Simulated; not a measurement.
The system is GaP.

```
Ga P
1.0
     3.84172    0.00000    0.00000
    -1.92086    3.32703    0.00000
     0.00000    0.00000    6.33293
Ga P
2 2
Direct
  0.33333 0.66667 0.00005
  0.66667 0.33333 0.50005
  0.33333 0.66667 0.37395
  0.66667 0.33333 0.87395
```

Measurements of this composition are mostly on another form, of space group No. 216.

Base run:

* Program: an electronic-structure code
* Functional: r2SCAN
* Potentials or basis: all-electron LAPW, scalar-relativistic
* Cutoff: 254 eV (chosen from the basis error)
* Basis error allowed: 0.002 eV/atom
* k mesh: 8 × 8 × 4
* Occupations: fermi-dirac, width 0.05 eV
* Spin: no spin polarisation

Its results: band gap on the k mesh 1.74 eV, direct; pressure 0.1 GPa.

Task: The run is repeated on the same cell with these changes: functional from r2SCAN to PBEsol. What comes out?

Result: Band gap on the k mesh 1.27 eV, direct; pressure -0.6 GPa.

r2SCAN gives the wider gap, since meta-GGAs in the generalised Kohn-Sham scheme recover part of the derivative discontinuity.

Wall-clock times with 4 atoms in the input: PBEsol band structure, 27 s; r2SCAN band structure, 31 s. They ran on 2 threads of Intel Xeon Platinum 8488C (Sapphire Rapids). Each time covers all that its run computed. The hosts were shared with other jobs. The program was a development build.
